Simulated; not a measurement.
A run of the program is set up as follows.

Contents of input.yaml:

```yaml
crystal:
  lattice:
    - [3.9855, 0.0, 0.0]
    - [0.0, 2.8369, 2.84515]
    - [0.0, -2.8369, 2.84515]
  atoms:
    - { symbol: Ba, position: [0.0, 0.0, 0.0] }
    - { symbol: Ti, position: [0.5, 0.5124, 0.5124] }
    - { symbol: O, position: [0.5, 0.99184, 0.50524] }
    - { symbol: O, position: [0.5, 0.50524, 0.99184] }
    - { symbol: O, position: [0.0, 0.4874, 0.4874] }
kpoints:
  mp_grid: { grid: [7, 7, 7] }
  band_path:
    path:
      - [0.0, 0.0, 0.0]
      - [0.0, 0.4985522663, -0.4985522663]
      - [0.0, 0.0, -0.5]
      - [-0.5, 0.0, -0.5]
      - [-0.5, 0.4985522663, -0.4985522663]
      - [-0.5, 0.0, 0.0]
      - [0.0, 0.0, 0.0]
      - [0.0, -0.5, -0.5]
    npoints: 10
scf:
  occupations: { method: fermi_dirac, width: 0.05 }
hamiltonian:
  xc: r2scan
  pseudopotentials: { kind: all_electron, lapw: { basis_error: 0.002 } }
output:
  forces: true
  stress: true
  eigenvalues: true
```

Potentials or basis: all-electron LAPW, scalar-relativistic.

Command:

```bash
$ dft run input.yaml --threads 4 --pin off --max-ram 12288MiB --backend cpu --events-out ev --progress --plain --runs-dir out
```

Problem. Estimate the largest force.

Solution. 0.315 eV/Å.

Problem. Predict the pressure.

Solution. -0.9 GPa.

Problem. Predict the band gap along the path.

Solution. 2.26 eV, indirect (least direct gap 2.44 eV).

Forces in eV/Å, atoms in the order of the input:
```
Ba   0.000  0.000  0.163
Ti   0.000  0.000  0.208
O    0.000 -0.039 -0.313
O    0.000  0.039 -0.313
O    0.000  0.000  0.255
```

Caveat: spin-orbit coupling is left out, which moves the levels of the heavy elements. r2SCAN opens gaps a little over a GGA but as a rule still falls short of measured ones.

A run of the r2SCAN band structure behind this (5 atoms in its input) needed 40 s of wall time on 4 threads of Intel Xeon Platinum 8375C (Ice Lake), with a peak memory of 0.86 GiB. The host was shared with other jobs. The program was a development build.
